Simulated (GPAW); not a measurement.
# Sb (R-3m) in GPAW: relaxation of cell and atoms with BP86

Aim: the relaxation of cell and atoms of Sb with BP86.

Program: GPAW 26.7.0. These are calculated values, not measurements. Logs are shortened: lines on timing, memory, paths and dates and some standing lists are left out, and cuts for length are marked. The log counts tension as positive stress, the text compression.

## 1. Starting point

The structure is trigonal, space group R-3m (No. 166). The conventional cell has a = 4.308 Å, b = 4.308 Å, c = 11.274 Å, α = 90.00°, β = 90.00°, γ = 120.00°. Around Sb (site symmetry 3m) lie 3 Sb at 2.91 Å.

## 2. Relaxation of cell and atoms, BP86

Input file run.py:

```python
from ase.filters import FrechetCellFilter
from ase.io import write
from ase.optimize import BFGS
from ase.spacegroup import crystal
from gpaw import GPAW, PW, setup_paths

setup_paths.insert(0, '.')

# Sb 6c
atoms = crystal(['Sb'],
                basis=[[0.0, 0.0, 0.76651]],
                spacegroup=166, setting=1,  # R-3m
                cellpar=[4.3084, 4.3084, 11.274, 90.0, 90.0, 120.0],
                primitive_cell=True)

calc = GPAW(mode=PW(600),
            xc='GGA_X_B88+GGA_C_P86',
            kpts={'size': (5, 5, 5), 'gamma': True},
            occupations={'name': 'fermi-dirac', 'width': 0.05},
            nbands=25,
            convergence={'density': 1e-06, 'energy': 1e-06, 'eigenstates': 1e-10},
            maxiter=150,
            txt='gpaw.txt')
atoms.calc = calc
opt = BFGS(FrechetCellFilter(atoms), trajectory='relax.traj', logfile='-')
done = opt.run(fmax=0.02, steps=60)
calc.write('gs.gpw')
write('result.traj', atoms)
print('Converged:', done)
print('Cell:', atoms.cell.cellpar().round(4))
print('Volume:', round(atoms.get_volume(), 4))
print(atoms.get_scaled_positions().round(5))
```

Potentials or basis: PAW data sets generated in the run's folder for this functional, pw.

Launch:

```sh
$ gpaw-setup -f GGA_X_B88+GGA_C_P86 Sb
$ OMP_NUM_THREADS=1 python run.py
```

gpaw.txt:

```text
__  _  _
 | _ |_)|_||  |
 |__||  | ||/\| - 26.7.0

Input parameters:
  mode=PW(ecut=600.0),
  convergence={'density': 1e-06, 'energy': 1e-06, 'eigenstates': 1e-10},
  kpts=MonkhorstPack(size=(5, 5, 5), gamma=True),
  maxiter=150,
  nbands=25,
  occupations=Occupations(name='fermi-dirac', width=0.05),
  xc=XC(name='GGA_X_B88+GGA_C_P86')

Diagonalizing LCAO Hamiltonian
Converting LCAO to pw mode

       Sb

       Sb

Atoms  # Å, Bohr magnetons
|   | symbol |        x |        y |        z |    initial magnetic moments |
|---|--------|----------|----------|----------|-----------------------------|
| 0 |     Sb | 0.000000 | 0.000000 | 8.641634 | ( 0.0000,  0.0000,  0.0000) |
| 1 |     Sb | 0.000000 | 0.000000 | 2.632366 | ( 0.0000,  0.0000,  0.0000) |

Unit cell  # Å
| periodic |         x |         y |        z |  lengths |    angles |
|----------|-----------|-----------|----------|----------|-----------|
|      yes |  2.154200 |  1.243728 | 3.758000 | 4.506662 | 57.110173 |
|      yes | -2.154200 |  1.243728 | 3.758000 | 4.506662 | 57.110173 |
|      yes | -0.000000 | -2.487456 | 3.758000 | 4.506662 | 57.110173 |

Number of symmetries: 12
Symmetry operations  # r_c * U_cc + t_c -> r_c
|    | kind |            matrix            |
|----|------|------------------------------|
|  0 |  E   |  1, 0, 0,  0, 1, 0,  0, 0, 1 |
|  1 |  σ   |  1, 0, 0,  0, 0, 1,  0, 1, 0 |
|  2 |  σ   |  0, 1, 0,  1, 0, 0,  0, 0, 1 |
|  3 |  C3  |  0, 1, 0,  0, 0, 1,  1, 0, 0 |
|  4 |  C3  |  0, 0, 1,  1, 0, 0,  0, 1, 0 |
|  5 |  σ   |  0, 0, 1,  0, 1, 0,  1, 0, 0 |
|  6 |  C2  |  0, 0,-1,  0,-1, 0, -1, 0, 0 |
|  7 |  S6  |  0, 0,-1, -1, 0, 0,  0,-1, 0 |
[... 331 lines left out ...]
SCF iterations
|iter     | |      energy | eigst |  dens |
|---------|-|-------------|-------|-------|
|iter:   1| |   -8.536139 | -1.47 |       |
|iter:   2| |   -8.535292 | -3.29 | -2.36 |
|iter:   3| |   -8.530012 | -3.65 | -2.40 |
|iter:   4| |   -8.529855 | -4.59 | -3.05 |
|iter:   5| |   -8.529871 | -5.31 | -3.54 |
|iter:   6| |   -8.529872c| -7.03 | -4.45 |
|iter:   7| |   -8.529872c| -8.34 | -4.90 |
|iter:   8| |   -8.529872c| -9.24 | -5.57 |
|iter:   9| |   -8.529872c|-10.26c| -5.82 |
|iter:  10| |   -8.529872c|-11.09c| -6.88c|

Converged in 10 steps
Energy contributions relative to reference atoms: (reference = -352626.011270)

Energy contributions:
  Kinetic:           1.810055
  Coulomb:          -3.236194
  Zero:              0.420898
  External:          0.000000
  Xc:               -7.524002
  Entropy:          -0.001256
  Spinorbit:         0.000000
  ----------------------------
  Free energy:      -8.530500
  Extrapolated:     -8.529872
[... 691 lines left out ...]
Stress tensor  # eV/Ang^3
|         x |         y |         z |
|-----------|-----------|-----------|
|  0.002574 | -0.000000 |  0.000000 |
| -0.000000 |  0.002574 | -0.000000 |
| -0.000000 | -0.000000 |  0.000370 |

Forces  # eV/Ang
|       x |        y |        z |
|---------|----------|----------|
| 0.00000 | -0.00000 |  0.09658 |  # Sb   0
| 0.00000 |  0.00000 | -0.09658 |  # Sb   1

Interpolating wave functions to new cell

       Sb

       Sb

Atoms  # Å, Bohr magnetons
|   | symbol |         x |        y |        z |    initial magnetic moments |
|---|--------|-----------|----------|----------|-----------------------------|
| 0 |     Sb |  0.000000 | 0.000000 | 8.818430 | ( 0.0000,  0.0000,  0.0000) |
| 1 |     Sb | -0.000000 | 0.000000 | 2.648056 | ( 0.0000,  0.0000,  0.0000) |
[... 350 lines left out ...]
SCF iterations
|iter     | |      energy | eigst |  dens |
|---------|-|-------------|-------|-------|
|iter:   1| |   -8.556016 | -1.65 |       |
|iter:   2| |   -8.555926 | -3.93 | -2.64 |
|iter:   3| |   -8.554863 | -4.01 | -2.68 |
|iter:   4| |   -8.554833 | -4.91 | -3.42 |
|iter:   5| |   -8.554836c| -6.31 | -3.97 |
|iter:   6| |   -8.554836c| -7.55 | -4.66 |
|iter:   7| |   -8.554836c| -8.71 | -5.22 |
|iter:   8| |   -8.554836c| -9.78 | -6.04c|
|iter:   9| |   -8.554836c|-10.47c| -6.61c|

Converged in 9 steps
Energy contributions relative to reference atoms: (reference = -352626.011270)

Energy contributions:
  Kinetic:          -1.336399
  Coulomb:          -0.828134
  Zero:              0.422741
  External:          0.000000
  Xc:               -6.812473
  Entropy:          -0.001143
  Spinorbit:         0.000000
  ----------------------------
  Free energy:      -8.555408
  Extrapolated:     -8.554836
[... 35 lines left out ...]
Stress tensor  # eV/Ang^3
|         x |         y |         z |
|-----------|-----------|-----------|
|  0.000815 | -0.000000 | -0.000000 |
|  0.000000 |  0.000815 | -0.000000 |
| -0.000000 | -0.000000 | -0.001643 |

Forces  # eV/Ang
|       x |        y |        z |
|---------|----------|----------|
| 0.00000 |  0.00000 | -0.00262 |  # Sb   0
| 0.00000 | -0.00000 |  0.00262 |  # Sb   1

Interpolating wave functions to new cell

       Sb

       Sb

Atoms  # Å, Bohr magnetons
|   | symbol |         x |        y |        z |    initial magnetic moments |
|---|--------|-----------|----------|----------|-----------------------------|
| 0 |     Sb |  0.000000 | 0.000000 | 8.823914 | ( 0.0000,  0.0000,  0.0000) |
| 1 |     Sb | -0.000000 | 0.000000 | 2.646387 | ( 0.0000,  0.0000,  0.0000) |
[... 193 lines left out ...]
Stress tensor  # eV/Ang^3
|         x |         y |         z |
|-----------|-----------|-----------|
|  0.000297 |  0.000000 |  0.000000 |
| -0.000000 |  0.000297 |  0.000000 |
|  0.000000 | -0.000000 | -0.001838 |

Forces  # eV/Ang
|       x |        y |        z |
|---------|----------|----------|
| 0.00000 | -0.00000 | -0.00842 |  # Sb   0
| 0.00000 |  0.00000 |  0.00842 |  # Sb   1

Interpolating wave functions to new cell

       Sb

       Sb

Atoms  # Å, Bohr magnetons
|   | symbol |         x |        y |        z |    initial magnetic moments |
|---|--------|-----------|----------|----------|-----------------------------|
| 0 |     Sb |  0.000000 | 0.000000 | 8.837103 | ( 0.0000,  0.0000,  0.0000) |
| 1 |     Sb | -0.000000 | 0.000000 | 2.649909 | ( 0.0000,  0.0000,  0.0000) |
[... 425 lines left out ...]
       Sb

       Sb

Atoms  # Å, Bohr magnetons
|   | symbol |        x |        y |        z |    initial magnetic moments |
|---|--------|----------|----------|----------|-----------------------------|
| 0 |     Sb | 0.000000 | 0.000000 | 8.891932 | ( 0.0000,  0.0000,  0.0000) |
| 1 |     Sb | 0.000000 | 0.000000 | 2.664065 | ( 0.0000,  0.0000,  0.0000) |

Unit cell  # Å
| periodic |         x |         y |        z |  lengths |    angles |
|----------|-----------|-----------|----------|----------|-----------|
|      yes |  2.199406 |  1.269827 | 3.851999 | 4.613864 | 56.939526 |
|      yes | -2.199406 |  1.269827 | 3.851999 | 4.613864 | 56.939526 |
|      yes | -0.000000 | -2.539655 | 3.851999 | 4.613864 | 56.939526 |

Number of symmetries: 12
Symmetry operations  # r_c * U_cc + t_c -> r_c
|    | kind |            matrix            |
|----|------|------------------------------|
|  0 |  E   |  1, 0, 0,  0, 1, 0,  0, 0, 1 |
|  1 |  σ   |  1, 0, 0,  0, 0, 1,  0, 1, 0 |
|  2 |  σ   |  0, 1, 0,  1, 0, 0,  0, 0, 1 |
|  3 |  C3  |  0, 1, 0,  0, 0, 1,  1, 0, 0 |
|  4 |  C3  |  0, 0, 1,  1, 0, 0,  0, 1, 0 |
|  5 |  σ   |  0, 0, 1,  0, 1, 0,  1, 0, 0 |
|  6 |  C2  |  0, 0,-1,  0,-1, 0, -1, 0, 0 |
|  7 |  S6  |  0, 0,-1, -1, 0, 0,  0,-1, 0 |
[... 112 lines left out ...]
SCF iterations
|iter     | |      energy | eigst |  dens |
|---------|-|-------------|-------|-------|
|iter:   1| |   -8.556164 | -1.79 |       |
|iter:   2| |   -8.556090 | -3.99 | -2.68 |
|iter:   3| |   -8.555253 | -4.15 | -2.72 |
|iter:   4| |   -8.555247 | -5.24 | -3.51 |
|iter:   5| |   -8.555249c| -5.91 | -3.96 |
|iter:   6| |   -8.555249c| -7.93 | -4.92 |
|iter:   7| |   -8.555249c| -8.72 | -5.41 |
|iter:   8| |   -8.555249c| -9.95 | -6.03c|
|iter:   9| |   -8.555249c|-10.49c| -6.64c|

Converged in 9 steps
Energy contributions relative to reference atoms: (reference = -352626.011270)

Energy contributions:
  Kinetic:          -1.199042
  Coulomb:          -0.948436
  Zero:              0.422921
  External:          0.000000
  Xc:               -6.829960
  Entropy:          -0.001464
  Spinorbit:         0.000000
  ----------------------------
  Free energy:      -8.555981
  Extrapolated:     -8.555249
[... 42 lines left out ...]
Forces  # eV/Ang
|        x |        y |        z |
|----------|----------|----------|
| -0.00000 | -0.00000 | -0.00529 |  # Sb   0
|  0.00000 | -0.00000 |  0.00529 |  # Sb   1

# Writing to gs.gpw (mode='')
```

It took 4.2 min on 1 thread of Arm Neoverse V1, shared host; peak memory 0.26 GiB.

Results:

* Free energy: -8.5560 eV
* Relaxed volume: 32.27 Å³/atom
* Relaxed cell: a = 4.614 Å, b = 4.614 Å, c = 4.614 Å, α = 56.94°, β = 56.94°, γ = 56.94°
* Space group after relaxing (to 0.05 Å): R-3m (No. 166)
* Energy gained by relaxing: 18.7 meV/atom
* Ionic steps: 11
* Pressure after relaxing: 0.1 GPa
* Largest force after relaxing: 0.005 eV/Å
* Band gap on the k mesh: 0.34 eV, indirect (least direct gap 0.52 eV)

Forces in eV/Å, atoms in the order of the input:
```
Sb   0.000  0.000 -0.005
Sb   0.000  0.000  0.005
```

The path:
| step | energy change (eV) | largest force (eV/Å) | pressure (GPa) | volume (Å³) |
| --- | --- | --- | --- | --- |
| 1 | 0.0000 | 0.0175 | 2.95 | 60.41 |
| 2 | -0.0121 | 0.0697 | 2.21 | 61.13 |
| 3 | -0.0314 | 0.1967 | 0.10 | 63.58 |
| 4 | -0.0328 | 0.1844 | -0.09 | 63.91 |
| 5 | -0.0360 | 0.0966 | -0.29 | 64.57 |
| 6 | -0.0369 | 0.0287 | -0.16 | 64.61 |
| 7 | -0.0371 | 0.0026 | 0.00 | 64.48 |
| 8 | -0.0371 | 0.0084 | 0.07 | 64.41 |
| 9 | -0.0373 | 0.0123 | 0.14 | 64.35 |
| 10 | -0.0374 | 0.0113 | 0.15 | 64.40 |
| 11 | -0.0375 | 0.0053 | 0.09 | 64.55 |

Final structure:
```yaml
crystal:
  lattice:
    - [2.19941, 1.26983, 3.85200]
    - [-2.19941, 1.26983, 3.85200]
    - [0.00000, -2.53965, 3.85200]
  atoms:
    - { symbol: Sb, position: [0.76946, 0.76946, 0.76946] }
    - { symbol: Sb, position: [0.23054, 0.23054, 0.23054] }
```

Caveat: the real-space grid changes only in steps as the cell moves; spin-orbit coupling is left out, which moves the levels of the heavy elements; an odd mesh through Γ misses points on the zone boundary, where band edges often lie.
